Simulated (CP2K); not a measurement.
LaMg: atomic charges with PBE

Crystal: LaMg.

```
La Mg
1.0
     3.96500    0.00000    0.00000
     0.00000    3.96500    0.00000
     0.00000    0.00000    3.96500
La Mg
1 1
Direct
  0.50000 0.50000 0.50000
  0.00000 0.00000 0.00000
```

- Program: CP2K 2026.2
- Task: atomic charges
- Functional: PBE
- Potentials or basis: GTH_POTENTIALS La GTH-PBE-q11; POTENTIAL_UZH Mg GTH-PBE-q10; TZVP-MOLOPT-SR-GTH, TZVP-MOLOPT-PBE-GTH basis
- Density cutoff: 19048 eV
- k mesh: 7 × 7 × 7
- Occupations: fermi-dirac, width 0.05 eV
- Spin: no spin polarisation
- SCF solver: diagonalisation with k points
- Quickstep method: GPW
- EPS_DEFAULT: 1.0E-9
- EPS_SCF: 1.0E-6
- MAX_SCF: 100
- SCF_GUESS: ATOMIC
- k points reduced by the point group: yes
- Mesh centred on Gamma: yes
- CHOLESKY: OFF
- EPS_EIGVAL: 1.0E-7
- MIXING METHOD: BROYDEN_MIXING
- MIXING ALPHA: 0.4
- NBUFFER: 8
- NGRIDS: 4
- Basis sets: La TZVP-MOLOPT-SR-GTH-q11, Mg TZVP-MOLOPT-PBE-GTH-q10
- Potentials: La GTH-PBE-q11 of GTH_POTENTIALS, Mg GTH-PBE-q10 of POTENTIAL_UZH
- ADDED_MOS: [15]
- Hirshfeld SHAPE_FUNCTION: GAUSSIAN
- VORONOI_RADII: VDW
- REL_CUTOFF (Ry): 60 Ry
- MIXING BETA (1/bohr): 1.5 1/bohr
- CUTOFF of the grids: 1400 Ry

```yaml
Pressure: 1.2 GPa
Band_gap_on_the_k_mesh: none (metal or under the smearing width)
Mulliken_charges: La -0.54; Mg +0.54 e
Hirshfeld_charges: La +0.23; Mg -0.23 e
Voronoi_charges: La -0.33; Mg +0.33 e
```

Levels at points of the mesh, in eV from the Fermi level:
```
           k point  band 8  band 9  band 10  band 11  band 12  band 13  band 14  band 15
(0.00, 0.00, 0.00)  -16.63   -4.84    -0.55    -0.55     3.63     3.63     3.63     3.72
```

Wall time 36 s on 1 thread of AMD EPYC 9R45 96-Core Processor (Zen 5), with other jobs on the host, peak memory 0.7 GiB.

Caveat: Hirshfeld charges from Gaussian shapes aren't those from atomic densities; Mulliken charges move with the basis; the basis of atomic orbitals isn't converged, which shifts pressures, moduli and gaps. Spin-orbit coupling is left out, which matters for the levels of La.
